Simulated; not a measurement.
## Compressing Ti3AlN: a fit and a missing row

Ti3AlN, Pm-3m, a = 4.127 Å. The structure is a Materials Project entry; whether it is the stable form wasn't checked. The program: PBE, PAW, 420 eV, Γ-centred 10×10×10 mesh on 5 atoms, Gaussian smearing 0.10 eV; no spin polarisation. Symmetry fixes shape and atoms, so the cell is only scaled; pressure is positive in compression.

```tsv
V (Å³/atom)	P (GPa)
12.368	?
12.790	18.54
13.212	11.38
13.633	5.26
14.055	0.01
14.477	-4.49
14.898	-8.34
15.460	-12.63
```

**Question.** Take V0 = 14.055 Å³/atom, count pressures from its P0 = 0.01 GPa, fit the third-order Birch–Murnaghan form to the other rows, and predict the missing pressure.

**Answer.** With the Eulerian strain f = ½[(V0/V)^(2/3) − 1] and y = (P − P0)/[3f(1 + 2f)^(5/2)], the form is the line y = B0 + 1.5 B0 (B0′ − 4) f. Rows (f, y): 0.03245, 162.7; 0.02105, 162.4; 0.01027, 162.0; -0.00976, 161.5; -0.01904, 161.1; -0.03077, 160.5. Means f = 0.0007000, y = 161.70; Σ(Δf)² = 0.003003, ΣΔfΔy = 0.1006; the slope is their ratio. y = 161.7 + 33.49 f GPa, so B0 = 161.7 GPa and B0′ = 4 + 2 × (33.49)/(3 × 161.7) = 4.14. At V = 12.368, f = 0.04449, y = 163.19 and P = 26.96 GPa. The run gave 26.90 GPa, so the fit is 0.06 GPa too high, a small miss on the scale of the series.

Wall-clock times with 5 atoms in the input, where recorded: PBE single point (7 runs), 5.6 to 10 s each; PBE cell relaxation, 34 s. They ran on one thread of Intel Xeon Platinum 8259CL (Skylake/Cascade Lake). This isn't a like-for-like benchmark. The hosts were shared, so the times are rough. The program was a development build.
